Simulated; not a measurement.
Computed with DFT PBE, scalar-relativistic, plane waves, PAW. All cells share a 420 eV cutoff and Γ-centred k meshes spaced at most about 0.3 Å⁻¹ (2π included). No spin polarisation.

All energies are static (0 K, no zero-point motion).

Two forms of MgO were relaxed alike.

A.

```
Mg O
1.0
     3.52059    0.00000    0.00000
    -1.76030    3.04892    0.00000
     0.00000    0.00000    4.23812
Mg O
2 2
Direct
  0.66667 0.33333 0.75000
  0.33333 0.66667 0.25000
  0.66667 0.33333 0.25000
  0.33333 0.66667 0.75000
```

B.

```
Mg O
1.0
     0.00000    2.30616    2.30616
     2.30616    0.00000    2.30616
     2.30616    2.30616    0.00000
Mg O
1 1
Direct
  0.50000 0.50000 0.50000
  0.75000 0.75000 0.75000
```

Task: Which form is favoured at zero pressure, and by what margin per atom?

Result: A is lower, by 66 meV/atom. A has space group P6_3/mmc (No. 194), 11.4 Å³/atom and a gap of 3.28 eV on its mesh; B has the zinc blende type, space group F-43m (No. 216), 12.3 Å³/atom and a gap of 3.48 eV. Counting O atoms around Mg (those within 1.25 times the shortest such distance or 1.15 times the sum of covalent radii), A has Mg 5 and B has Mg 4. The denser one is the lower, and pressure would at first widen the difference. Origin: A, reached from a Materials Project cell; B, invented. Shaken at random and relaxed again, A came back. Shaken at random and relaxed again, B came back. The lowest form computed isn't among them: it has the rock salt type, space group Fm-3m (No. 225), 9.6 Å³/atom, is reached from a Materials Project cell and lies 35 meV/atom below the best shown. Checks on A: no imaginary mode on a 2×2×2 q mesh. Checks on B: no imaginary mode on a 4×4×4 q mesh.

Kohn–Sham gaps at this level usually fall short of measured ones. Some candidate types were left out of the draw beforehand, so a known form may be missing.
